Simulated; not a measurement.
Field gradients of ThSiO4 from run to run

Cell of run 1: an entry of the Crystallography Open Database (COD).

Space group I4_1/amd:1 (No. 141); a = 7.1328, c = 6.3188 Å.

```
site  Wyckoff  site symmetry       x       y       z
  Th       4a           -4m2  0.0000  0.5000  0.2500
  Si       4b           -4m2  0.5000  0.0000  0.2500
   O      16h            .m.  0.5000  0.3232  0.8354
```

One atom of each set is listed; the run and its k-mesh use a cell of 12 atoms with edges of 5.95, 5.95, 5.95 Å.

Relaxed positions (PBE, cell held):

Th (0.0000, 0.5000, 0.2500)
Si (0.5000, 0.0000, 0.2500)
O (0.5000, 0.3225, 0.8340)

All runs are DFT with the program (plane waves and PAW, scalar-relativistic unless spin–orbit coupling is named, Γ-centred meshes, Fermi–Dirac smearing where given) in this cell.

Run 1: PBE, atoms as given; 420 eV, 5×5×5 k-points, smearing 0.02 eV.
Run 2: PBE, atoms relaxed; 420 eV, 5×5×5 k-points, smearing 0.02 eV.
Run 3: r2SCAN, at the relaxed atoms; 500 eV, 5×5×5 k-points, smearing 0.02 eV.

| run | Th V_zz (η) | Si V_zz (η) | O V_zz (η) |
| --- | --- | --- | --- |
| 1 | -10.78 (0.00) | -1.74 (0.00) | 4.87 (0.22) |
| 2 | ? | ? | ? |
| 3 | -9.43 (0.00) | -1.85 (0.00) | 5.02 (0.14) |

V_zz in 10²¹ V/m².

Problem. Estimate the row of run 2.

Solution. Th: -9.86 (0.00); Si: -1.77 (0.00); O: 5.07 (0.20). It lies nearest to run 3, from whose tensors on these sites it differs by 0.43 at most (largest principal value of the difference, on Th). Taken one at a time, the positions of the atoms (as given or relaxed) move the tensors on these sites by up to 0.92 (largest principal value of the change, on Th), the functional (r2SCAN with its higher cutoff) by 0.43 (Th).

Leaving out spin–orbit coupling shifts gradients on Th by tens of per cent. In runs 1, 3 the atoms aren't at the calculated equilibrium (largest force 0.44, 0.43 eV/Å).

Timing: 3 timed runs behind this (inputs of 12 atoms) needed 13 to 27 s of wall time each, on one thread of AMD EPYC 7R43 (Zen 3). Launch command: `dft run input.yaml --threads 1 --pin off --max-ram 3072MiB --backend cpu --events-out ev --progress --plain --runs-dir out`. The hosts were shared, and the program was a development build.
